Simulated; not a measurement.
**Settings and field gradients in Na2MoO4**

Cell: a structure deposited in the COD.

Space group Fd-3m:1 (No. 227); a = 9.1089 Å.

```csv
site,Wyckoff,site symmetry,x,y,z
Na,16c,.-3m,0.6250,0.6250,0.1250
Mo,8b,-43m,0.0000,0.0000,0.5000
O,32e,.3m,0.8877,0.8877,0.3877
```

One atom of each set is listed; the run and its k-mesh use a cell of 14 atoms with edges of 6.44, 6.44, 6.44 Å.

Reference run. Method: Kohn–Sham DFT, PBE, plane waves and PAW, scalar-relativistic, 420 eV cutoff, Γ-centred 4×4×4 k-points, Fermi–Dirac smearing 0.02 eV.

It gives V_zz (10²¹ V/m²) O 2.32 (η 0.00), Na 1.02 (η 0.00), among others. Each of these runs changes the input as listed (caps on SCF iterations aside):

A. hamiltonian.hubbard: not typed → {sites: [{species: Mo, l: d, u_eff: 4.0}], double_counting: amf}; scf.initial_density.chi_scale: not typed → 0.0
B. hamiltonian.hubbard: not typed → {sites: [{species: Mo, l: d, u_eff: 2.0}], double_counting: amf}

Task: Which of these changes matter for the gradients?

Result: 

```json
{"run": "A", "O V_zz (η)": "2.28 (0.00)", "Na V_zz (η)": "1.01 (0.00)", "largest change of a gradient tensor, all atoms": "0.05", "note": "converged"}
{"run": "B", "O V_zz (η)": "2.30 (0.00)", "Na V_zz (η)": "1.02 (0.00)", "largest change of a gradient tensor, all atoms": "0.02", "note": "converged"}
```

Run A moves them most, on O (V_zz from 2.32 to 2.28).

In run A the shift comes from hamiltonian.hubbard: the other keys steer the path to self-consistency or leave the density as it is.

On the reference run: The largest force is 0.5 eV/Å, so the atoms aren't at the calculated equilibrium and relaxing them would move these values. Without spin–orbit coupling (the program notes it for Mo) the gradients can shift by some per cent, and by up to a factor of two, as the program warns.

Cost: 3 timed runs behind this (inputs of 14 atoms) needed 7.9 to 12 s of wall time each, on one thread of Intel Xeon Platinum 8375C (Ice Lake). Launch command: `dft run input.yaml --threads 1 --pin off --max-ram 2560MiB --backend cpu --events-out ev --progress --plain --runs-dir out`. The hosts were shared, so the times are rough. The program was a development build.
